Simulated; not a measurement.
Runs of the program on TaC. It takes space group Fm-3m (No. 225, cubic). The conventional cell has a = 4.446 Å, b = 4.446 Å, c = 4.446 Å, α = 90.00°, β = 90.00°, γ = 90.00°. Around Ta (site symmetry m-3m) lie 6 C at 2.22 Å. Around C (site symmetry m-3m) lie 6 Ta at 2.22 Å.

```tsv
task	level	spin	cell	k mesh	points for each segment of the path	gap on the mesh (eV)	pressure (GPa)	relaxed volume (Å³/atom)
relaxation of cell and atoms	PBE0	off	relaxed	5 × 5 × 5	-	none	0.0	(b)
relaxation of cell and atoms	B3LYP	off	relaxed	5 × 5 × 5	-	none	0.0	11.31
relaxation of cell and atoms	HSE03	off	relaxed	5 × 5 × 5	-	none	0.0	(a)
band structure	HSEsol	off	as given	5 × 5 × 5	4	none	-4.7	-
single point	PBE0	SOC, no magnetisation	as given	4 × 4 × 4	-	none	1.5	-
```

Alike in all rows: potentials or basis built-in PAW; cutoff (eV) 420; smearing fermi-dirac 0.05 eV; the mesh is coarse, so values aren't converged.

Question: Fill in the values left out.

Answer: (a) 11.02; (b) 11.00.

Caveats: all runs use coarse meshes; the PAW data sets come from PBE, with cores solved anew for the run's functional, which leaves a small shift of forces and pressure; the plane-wave basis is chosen anew once the cell has moved, so the energies of steps on either side of that aren't comparable (some runs); the thresholds are loose for stress (some runs); spin-orbit coupling is left out, which moves the levels of the heavy elements (some runs).

A k mesh can miss the band edges, and rows without SOC leave out spin-orbit coupling on Ta.

A gap of «none» marks a metal or a gap under the smearing width.

Wall times with 2 atoms in the input: PBE0 cell relaxation, 17 s; PBE0 single point with spin-orbit coupling, 21 s; HSE03 cell relaxation, 25 s; B3LYP cell relaxation, 64 s; HSEsol band structure, 68 s. They ran on 2 threads of various Arm Neoverse processors. Launch command: `dft run input.yaml --threads 2 --pin off --max-ram 5632MiB --backend cpu --events-out ev --progress --plain --runs-dir out`. Each time covers all that its run computed. The hosts were shared, and the program was a development build.
